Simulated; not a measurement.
# Na2Te: single run

The input file (plane waves):

```yaml
crystal:
  lattice:
    - [0.0, 3.707997, 3.707997]
    - [3.707997, 0.0, 3.707997]
    - [3.707997, 3.707997, 0.0]
  atoms:
    - { symbol: Na, position: [0.25, 0.25, 0.25] }
    - { symbol: Na, position: [0.75, 0.75, 0.75] }
    - { symbol: Te, position: [0.0, 0.0, 0.0] }
  symmetry: { tolerance: 0.0003 }
kpoints:
  mp_grid: { grid: [4, 4, 4], shift: [0, 0, 0] }
magnetization:
  spin_polarized: false
scf:
  occupations: { method: fermi_dirac }
  convergence: { dr2_threshold: -1.0e-06 }
  max_iter: 50
hamiltonian:
  pseudopotentials: { kind: paw }
  xc: pbe
basis:
  ecutwfc: 420
output:
  forces: true
  stress: true
  eigenvalues: true
```

Run with:

```bash
dft run input.yaml --threads 1 --pin off --max-ram 2560MiB --backend cpu --events-out ev --progress --plain --runs-dir out
```

Origin of the cell: a database entry, scaled a little.

Output:

```
Error: invalid value for `scf.convergence.dr2_threshold`: must be finite and > 0; got -0.000001 eV
```

Question: Why did it fail?

Answer: It holds a threshold that can't be met: `scf.convergence.dr2_threshold` typed as -1.0e-06. The input was rejected before any iteration.

Cost: the run behind this (3 atoms in its input) lasted 0.01 s of wall time on one thread of Intel Xeon 6975P-C (Granite Rapids). The host was shared with other jobs. The program was a development build.
